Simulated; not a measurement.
SbAs:

```
CELL_PARAMETERS angstrom
2.03271 1.17359 3.71659
-2.03271 1.17359 3.71659
0.00000 -2.34718 3.71659
ATOMIC_POSITIONS crystal
Sb 0.77090 0.77090 0.77090
As 0.22910 0.22910 0.22910
```

The cell is a database's computed one.

Program: an electronic-structure code. Alike in all runs: task band structure; potentials or basis built-in PAW; cell as given; smearing fermi-dirac 0.05 eV.

Order these runs on this cell by their pressure, lowest first.
A. level RPBE; spin off; k mesh 8 × 8 × 8; cutoff (eV) 420
B. level BLYP; spin off; k mesh 8 × 8 × 8; cutoff (eV) 420
C. level PBEsol; spin SOC, no magnetisation; k mesh 6 × 6 × 6; cutoff (eV) 420
D. level r2SCAN; spin off; k mesh 8 × 8 × 8; cutoff (eV) 500

C (-1.8 GPa), D (-0.2 GPa), A (2.6 GPa), B (5.5 GPa).

Caveats: the PAW data sets come from PBE, with cores solved anew for the run's functional, which leaves a small shift of forces and pressure.

Runs at the PBE level aren't shown here.

Time and hardware: 4 timed runs behind this (inputs of 2 atoms) took 13 to 43 s of wall time each, on 2 threads of Intel Xeon at 2.5 GHz (Skylake/Cascade Lake). The hosts were shared, and the program was a development build.
